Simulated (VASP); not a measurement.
Wanted: the native input for a VASP 6.6.1 run.

| Quantity | Value |
| --- | --- |
| Task | electric field gradients |
| Functional | vdW-DF-cx |
| Potentials or basis | VASP PAW PBE potentials, release 64 (As, B) |
| Cutoff | 520 eV |
| k mesh | 10 × 10 × 10 |
| Occupations | gaussian, width 0.05 eV |
| Spin | no spin polarisation |
| Further INCAR settings | ALGO = Fast; EDIFF = 1e-08 |

The structure of BAs lies in POSCAR:

```
BAs
1.0
   -0.0037900000      2.3539950000      2.3806360000
    2.3847210000     -0.0100520000      2.3868980000
    2.4035460000      2.3790820000     -0.0288770000
As B
1 1
Direct
    0.7500000000      0.7500000000      0.7500000000
    0.0000000000      0.0000000000      0.0000000000
```

The cell isn't the ideal one: cell strained at random at fixed volume.

These files were run (other wordings do the same):

INCAR

```
AGGAC = 0.0
ALGO = Fast
EDIFF = 1E-8
ENCUT = 520
GGA = CX
ISIF = 2
ISMEAR = 0
LASPH = True
LCHARG = False
LEFG = True
LREAL = False
LUSE_VDW = True
LWAVE = False
NELM = 60
PREC = Accurate
SIGMA = 0.05
```

KPOINTS

```
k-points
0
Gamma
  10 10 10
```

Potentials or basis: VASP PAW PBE potentials, release 64 (As, B).

The run is started by

```bash
$ cat potpaw_PBE.64/As/POTCAR potpaw_PBE.64/B/POTCAR > POTCAR
$ mpirun -np 1 vasp_std > vasp.out
```

Results of the run:

| Property | Result |
| --- | --- |
| Pressure | 2.0 GPa |
| Largest force | 0.140 eV/Å |
| Band gap on the k mesh | 0.95 eV, indirect (least direct gap 2.94 eV) |

Caveat: the PAW data sets were made with another functional, which shifts forces and pressure a little.

It took 4.3 min on 1 thread of Intel(R) Xeon(R) Platinum 8375C CPU @ 2.90GHz (Ice Lake) (shared host), peak memory 0.43 GiB.
